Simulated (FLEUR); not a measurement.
**IrRu: equation of state with r2SCAN**

Crystal: IrRu.

```
Ir Ru
1.0
     2.72491    0.00000    0.00000
    -1.36246    2.35984    0.00000
     0.00000    0.00000    4.33070
Ir Ru
1 1
Direct
  0.00000 0.00000 0.50000
  0.66667 0.33333 0.00000
```

The cell comes from a database or a generator and needn't be the stable form of this composition.

```json
{"Program": "FLEUR MaX-R8.1 (later development tree)", "Task": "equation of state", "Functional": "r2SCAN", "Potentials or basis": "all-electron", "Basis": "FLAPW", "Kmax": "4.41 1/bohr", "k mesh": "11 × 11 × 6", "Occupations": "fermi-dirac, width 0.05 eV", "Spin": "no spin polarisation", "Gmax": "13.7 1/bohr", "Muffin-tin radii": "Ir 2.33, Ru 2.22 bohr", "lmax": "Ir 10, Ru 9", "lnonsphr": "Ir 10, Ru 9", "Local orbitals a species": "Ir 7, Ru 5"}
```

| Property | Result |
| --- | --- |
| Equilibrium volume | 13.86 Å³/atom |
| Bulk modulus at fixed shape and positions | 358 GPa |

Energy against volume, from the lowest point:
```tsv
volume (Å³/atom)	energy (meV/atom)
13.089	53.06
13.367	20.55
13.924	0.00
14.481	28.47
14.759	57.66
```

Caveat: the meta-GGA is that of a development version, with a GGA for the radial functions and cores and without core tails; the cell was scaled at fixed shape and fractional positions, which overstates the stiffness of a crystal with free parameters, most of all of layers and chains. Spin-orbit coupling is left out, which matters for the levels of Ir.
